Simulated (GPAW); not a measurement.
# Ag (Fm-3m) in GPAW: a series of runs

One crystal, Ag, is run at these levels: optB88-vdW, WC, r2SCAN+D4, OLYP, PBE+D3(BJ); tasks: equation of state, band structure.

All numbers are computed with GPAW 26.7.0; they aren't measurements. Logs are shortened: lines on timing, memory, paths and dates and some standing lists are left out, and cuts for length are marked. The log counts tension as positive stress, the text compression.

## 1. The structure

Symmetry: Fm-3m, No. 225, cubic system. The conventional cell has a = 4.085 Å, b = 4.085 Å, c = 4.085 Å, α = 90.00°, β = 90.00°, γ = 90.00°. Ag (site symmetry m-3m) is surrounded by 12 Ag at 2.89 Å.

## 2. Equation of state, optB88-vdW

run.py reads:

```python
from ase.eos import EquationOfState
from ase.io import Trajectory, read
from ase.units import GPa
from gpaw import GPAW, PW

atoms = read('POSCAR')

traj = Trajectory('eos.traj', 'w')
volumes, energies = [], []
for x in [0.94, 0.96, 0.98, 1.0, 1.02, 1.04, 1.06]:
    a = atoms.copy()
    a.set_cell(atoms.cell * x**(1 / 3), scale_atoms=True)
    calc = GPAW(mode=PW(600),
                xc={'name': 'optB88-vdW', 'backend': 'libvdwxc'},
                kpts={'size': (11, 11, 11), 'gamma': True},
                occupations={'name': 'fermi-dirac', 'width': 0.05},
                nbands=18,
                convergence={'density': 1e-05, 'energy': 1e-05},
                maxiter=150,
                legacy_gpaw=True,
                txt=f'eos-{x:.2f}.txt')
    a.calc = calc
    energies.append(a.get_potential_energy(force_consistent=True))
    volumes.append(a.get_volume())
    calc.write(f'eos-{x:.2f}.gpw')
    traj.write(a)
    print(f'{x:.2f} {volumes[-1]:10.4f} A^3 {energies[-1]:14.6f} eV', flush=True)

v0, e0, B = EquationOfState(volumes, energies, eos='birchmurnaghan').fit()
print(f'V0 = {v0:.4f} A^3, E0 = {e0:.6f} eV, B0 = {B / GPa:.2f} GPa')
```

POSCAR reads:

```
Ag
1.0
    0.0000000000      2.0427500000      2.0427500000
    2.0427500000      0.0000000000      2.0427500000
    2.0427500000      2.0427500000      0.0000000000
Ag
1
Direct
    0.0000000000      0.0000000000      0.0000000000
```

Potentials or basis: GPAW PAW data sets (gpaw-data 1.2.1), pw.

Command:

```bash
$ OMP_NUM_THREADS=1 python run.py
```

The log of the run:

```text
___ ___ ___ _ _ _
 |   |   |_  | | | |
 | | | | | . | | | |
 |__ |  _|___|_____|  26.7.0
 |___|_|

Input parameters:
  convergence: {density: 1e-05,
                energy: 1e-05}
  kpts: {gamma: True,
         size: (11, 11, 11)}
  maxiter: 150
  mode: {ecut: 600.0,
         name: pw}
  nbands: 18
  occupations: {name: fermi-dirac,
                width: 0.05}
  xc: {backend: libvdwxc,
       name: optB88-vdW}

System changes: positions, numbers, cell, pbc, initial_charges, initial_magmoms

Initialize ...

species:
  Ag:
    name:    Silver
    Z:       47.0
    valence: 17
    core:    30
    charge:  0.0  # [|e|]
    compensation charges:
      type: gauss
      rc: 0.40  # [Å]
      lmax: 2
    cutoffs:
      filter: 2.35  # [Å]
      core: 2.19  # [Å]
    projectors
    | kind |    occ | energy [eV] | rcut [Å] |
    |------|--------|-------------|----------|
    |   5s |  1.000 |      -4.401 |    1.286 |
    |   4p |  6.000 |     -58.577 |    1.328 |
    |   5p |  0.000 |      -0.738 |    1.328 |
    |   4d | 10.000 |      -7.446 |    1.180 |
    |    s |        |      22.811 |    1.286 |
    |    d |        |      19.766 |    1.180 |

    Using partial waves for Ag as LCAO basis

Reference energy: -144597.826354  # eV

Spin-paired calculation

Convergence criteria:
 Maximum [total energy] change in last 3 cyles: 1e-05 eV / valence electron
 Maximum integral of absolute [dens]ity change: 1e-05 electrons / valence electron
 Maximum integral of absolute [eigenst]ate change: 4e-08 eV^2 / valence electron
 Maximum number of scf [iter]ations: 150
 (Square brackets indicate name in SCF output, whereas a 'c' in
 the SCF output indicates the quantity has converged.)

Symmetries present (total): 48

  ( 1  0  0)  ( 1  0  0)  ( 1  0  0)  ( 1  0  0)  ( 1  0 -1)  ( 1  0 -1)
  ( 1  0 -1)  ( 1 -1  0)  ( 0  1  0)  ( 0  0  1)  ( 1  0  0)  ( 1 -1  0)
  ( 1 -1  0)  ( 1  0 -1)  ( 0  0  1)  ( 0  1  0)  ( 1 -1  0)  ( 1  0  0)

  ( 1  0 -1)  ( 1  0 -1)  ( 1 -1  0)  ( 1 -1  0)  ( 1 -1  0)  ( 1 -1  0)
  ( 0  1 -1)  ( 0  0 -1)  ( 1  0  0)  ( 1  0 -1)  ( 0 -1  1)  ( 0 -1  0)
  ( 0  0 -1)  ( 0  1 -1)  ( 1  0 -1)  ( 1  0  0)  ( 0 -1  0)  ( 0 -1  1)

  ( 0  1  0)  ( 0  1  0)  ( 0  1  0)  ( 0  1  0)  ( 0  1 -1)  ( 0  1 -1)
  ( 1  0  0)  ( 0  1 -1)  ( 0  0  1)  (-1  1  0)  ( 1  0 -1)  ( 0  1  0)
  ( 0  0  1)  (-1  1  0)  ( 1  0  0)  ( 0  1 -1)  ( 0  0 -1)  (-1  1  0)

  ( 0  1 -1)  ( 0  1 -1)  ( 0  0  1)  ( 0  0  1)  ( 0  0  1)  ( 0  0  1)
  ( 0  0 -1)  (-1  1  0)  ( 1  0  0)  ( 0  1  0)  ( 0 -1  1)  (-1  0  1)
  ( 1  0 -1)  ( 0  1  0)  ( 0  1  0)  ( 1  0  0)  (-1  0  1)  ( 0 -1  1)

  ( 0  0 -1)  ( 0  0 -1)  ( 0  0 -1)  ( 0  0 -1)  ( 0 -1  1)  ( 0 -1  1)
  ( 1  0 -1)  ( 0  1 -1)  ( 0 -1  0)  (-1  0  0)  ( 1 -1  0)  ( 0  0  1)
  ( 0  1 -1)  ( 1  0 -1)  (-1  0  0)  ( 0 -1  0)  ( 0 -1  0)  (-1  0  1)

  ( 0 -1  1)  ( 0 -1  1)  ( 0 -1  0)  ( 0 -1  0)  ( 0 -1  0)  ( 0 -1  0)
  ( 0 -1  0)  (-1  0  1)  ( 1 -1  0)  ( 0  0 -1)  ( 0 -1  1)  (-1  0  0)
  ( 1 -1  0)  ( 0  0  1)  ( 0 -1  1)  (-1  0  0)  ( 1 -1  0)  ( 0  0 -1)

  (-1  1  0)  (-1  1  0)  (-1  1  0)  (-1  1  0)  (-1  0  1)  (-1  0  1)
  ( 0  1  0)  ( 0  1 -1)  (-1  0  1)  (-1  0  0)  ( 0  0  1)  ( 0 -1  1)
  ( 0  1 -1)  ( 0  1  0)  (-1  0  0)  (-1  0  1)  ( 0 -1  1)  ( 0  0  1)

  (-1  0  1)  (-1  0  1)  (-1  0  0)  (-1  0  0)  (-1  0  0)  (-1  0  0)
  (-1  1  0)  (-1  0  0)  ( 0  0 -1)  ( 0 -1  0)  (-1  1  0)  (-1  0  1)
  (-1  0  0)  (-1  1  0)  ( 0 -1  0)  ( 0  0 -1)  (-1  0  1)  (-1  1  0)

1331 k-points: 11 x 11 x 11 Monkhorst-Pack grid
56 k-points in the irreducible part of the Brillouin zone
       k-points in crystal coordinates                weights
   0:     0.00000000    0.00000000    0.00000000          1/1331
   1:     0.09090909    0.09090909    0.00000000          6/1331
   2:     0.09090909    0.09090909    0.09090909          8/1331
   3:     0.18181818    0.09090909    0.09090909         12/1331
   4:     0.18181818    0.18181818    0.00000000          6/1331
   5:     0.18181818    0.18181818    0.09090909         24/1331
   6:     0.18181818    0.18181818    0.18181818          8/1331
   7:     0.27272727    0.18181818    0.09090909         24/1331
   8:     0.27272727    0.18181818    0.18181818         24/1331
   9:     0.27272727    0.27272727    0.00000000          6/1331
          ...
  55:     0.45454545    0.45454545    0.45454545          8/1331

Wave functions: Plane wave expansion
  Cutoff energy: 600.000 eV
  Number of coefficients (min, max): 526, 543
  Pulay-stress correction: 0.000000 eV/Ang^3 (de/decut=0.000000)
  Using FFTW library
  ScaLapack parameters: grid=1x1, blocksize=None
  Wavefunction extrapolation:
    Improved wavefunction reuse through dual PAW basis

Occupation numbers: Fermi-Dirac:
  width: 0.0500  # eV

Eigensolver
   Davidson(niter=2)

Densities:
  Coarse grid: 16*16*16 grid
  Fine grid: 32*32*32 grid
  Total Charge: 0.000000

Density mixing:
  Method: separate
  Backend: msr1
  Linear mixing parameter: 0.05
  old densities: 10
  Width of damping distribution: 1.1
  Damping of long wavelength oscillations: 20

Hamiltonian:
  XC and Coulomb potentials evaluated on a 32*32*32 grid
  Using the optB88 Exchange-Correlation functional
  External potential:
    NoExternalPotential

XC parameters: optB88 with libvdwxc
  Mode: serial
  Semilocal: GGA_X_OPTB88_VDW+LDA_C_PW with 2 nearest neighbor stencil
  Corresponding non-local functional: vdW-DF
  Local blocksize: 32 x 32 x 32
  PAW datasets: PBE

Number of atoms: 1
Number of atomic orbitals: 12
Number of bands in calculation: 18
Number of valence electrons: 17
Bands to converge: occupied

... initialized

Initializing position-dependent things.

Density initialized from atomic densities
Creating initial wave functions:
  12 bands from LCAO basis set
  6 bands from random numbers

       Ag

Atomic positions and initial magnetic moments

Positions:
   0 Ag     0.000000    0.000000    0.000000    ( 0.0000,  0.0000,  0.0000)

Unit cell:
           periodic     x           y           z      points  spacing
  1. axis:    yes    0.000000    2.001050    2.001050    16     0.1444
  2. axis:    yes    2.001050    0.000000    2.001050    16     0.1444
  3. axis:    yes    2.001050    2.001050    0.000000    16     0.1444

  Lengths:   2.829911   2.829911   2.829911
  Angles:   60.000000  60.000000  60.000000

Effective grid spacing dv^(1/3) = 0.1576

iter:   1   -35.736576
iter:   2   -35.688159   -2.78  -1.58
iter:   3   -35.528664   -3.19  -1.61
iter:   4   -35.525308   -4.48  -2.21
iter:   5   -35.523364   -4.20  -2.39
iter:   6   -35.523348   -5.89  -3.63
iter:   7   -35.523349c  -6.52  -4.05
iter:   8   -35.523349c  -8.34c -4.61
iter:   9   -35.523349c  -9.01c -5.20c

Converged after 9 iterations.

Dipole moment: (-0.000000, -0.000000, -0.000000) |e|*Ang

Energy contributions relative to reference atoms: (reference = -144597.826354)

Kinetic:         +8.266614
Potential:       -8.098597
External:        +0.000000
XC:             -35.749945
Entropy (-ST):   -0.002166
Local:           +0.059661
SIC:             +0.000000
--------------------------
Free energy:    -35.524432
Extrapolated:   -35.523349

Non-local optB88 correlation energy: 0.381113
Semilocal GGA_X_OPTB88_VDW+LDA_C_PW energy: -63.768098
(Not including atomic contributions)
Showing only first 2 kpts
 Kpt  Band  Eigenvalues  Occupancy
  0     6      3.98663    2.00000
  0     7      5.12876    2.00000
  0     8      5.12876    2.00000
  0     9     25.76435    0.00000

  1     6      4.12452    2.00000
  1     7      4.98369    2.00000
  1     8      5.19283    2.00000
  1     9     25.91217    0.00000

Fermi level: 9.36689

No gap
No difference between direct/indirect transitions
Writing to eos-0.94.gpw (mode='')
```

Wall time 57 s (1 thread of Intel Xeon Platinum 8488C (Sapphire Rapids), shared host); peak memory 0.17 GiB.

Results:

```
Equilibrium volume : 18.23 Å³/atom (rough: see the caveat)
Bulk modulus       : 81 GPa (rough)
```

Energy against volume, from the lowest point:
```csv
volume (Å³/atom),energy (meV/atom)
16.025,95.92
16.366,64.56
16.707,40.78
17.048,23.14
17.389,10.87
17.730,3.35
18.071,0.00
```

Caveat: the fit is doubtful: noisy points or a state that changes with volume; the minimum lies near or beyond the end of the volumes run; the PAW data sets were made with another functional, which shifts forces and pressure a little.

## 3. Equation of state, WC

run.py, as its differences from that of step 2:

```diff
@@ -3,3 +3,5 @@
 from ase.units import GPa
-from gpaw import GPAW, PW
+from gpaw import GPAW, PW, setup_paths
+
+setup_paths.insert(0, '.')
 
@@ -13,3 +15,3 @@
     calc = GPAW(mode=PW(600),
-                xc={'name': 'optB88-vdW', 'backend': 'libvdwxc'},
+                xc='WC',
                 kpts={'size': (11, 11, 11), 'gamma': True},
@@ -19,3 +21,2 @@
                 maxiter=150,
-                legacy_gpaw=True,
                 txt=f'eos-{x:.2f}.txt')
@@ -24,5 +25,6 @@
     volumes.append(a.get_volume())
+    p = -a.get_stress()[:3].mean() / GPa
     calc.write(f'eos-{x:.2f}.gpw')
     traj.write(a)
-    print(f'{x:.2f} {volumes[-1]:10.4f} A^3 {energies[-1]:14.6f} eV', flush=True)
+    print(f'{x:.2f} {volumes[-1]:10.4f} A^3 {energies[-1]:14.6f} eV {p:9.3f} GPa', flush=True)
```

POSCAR is that of step 2.

Potentials or basis: PAW data sets generated in the run's folder for this functional, pw.

Command:

```bash
$ gpaw-setup -f WC Ag
$ OMP_NUM_THREADS=1 python run.py
```

Run time: 63 s. Hardware: 1 thread of Intel Xeon Platinum 8488C (Sapphire Rapids), shared host; peak memory 0.22 GiB.

The run converged. Its results:

```
Equilibrium volume                      : 16.71 Å³/atom
Bulk modulus                            : 119 GPa
Pressure derivative of the bulk modulus : 5.9
```

Energy against volume, from the lowest point:
```
volume (Å³/atom)  energy (meV/atom)
          16.025              11.66
          16.366               2.86
          16.707               0.00
          17.048               2.36
          17.389               9.25
          17.730              20.05
          18.071              34.23
```

(Continued in part 2 of 2.)
